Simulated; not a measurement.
Space group Pm-3m (No. 221). a = 4.398 Å, b = 4.398 Å, c = 4.398 Å, α = 90.00°, β = 90.00°, γ = 90.00°
```json
{"atom": "Zr", "site": "3c", "symmetry": "4/mm.m", "x": "0.5000", "y": "0.5000", "z": "0.0000"}
{"atom": "Ag", "site": "1a", "symmetry": "m-3m", "x": "0.0000", "y": "0.0000", "z": "0.0000"}
```

Equation of state of this Zr$_{3}$Ag structure (not necessarily the ground state), with shape and atoms relaxed at each volume where symmetry leaves them free. It has no gap at any of these volumes. Method: DFT r2SCAN, scalar-relativistic, plane waves, PAW.

Settings: cutoff 500 eV, Γ-centred mesh 10×10×10 on the computed 4-atom cell, Gaussian smearing of 0.10 eV; no spin polarisation.

```csv
V (Å³/atom),E − E(largest V) (meV/atom),P (GPa)
19.985,4.08,7.08
20.623,-16.11,3.27
21.261,-22.22,0.01
21.899,-16.27,-2.79
22.537,0.00,-5.20
```

**Question.** Fit a third-order Birch–Murnaghan equation to E(V).

**Answer.** V0 = 21.25 Å³/atom, B0 = 101 GPa, B0' = 4.2.

Wall time of the runs with 4 atoms in the input, where recorded: r2SCAN fixed-volume relaxation (4 runs), 80 s to 2 min each; r2SCAN cell relaxation, 5.7 min. They ran on one thread of Arm Neoverse V1. This isn't a like-for-like benchmark. The hosts were shared, so the times are rough. The program was a development build.
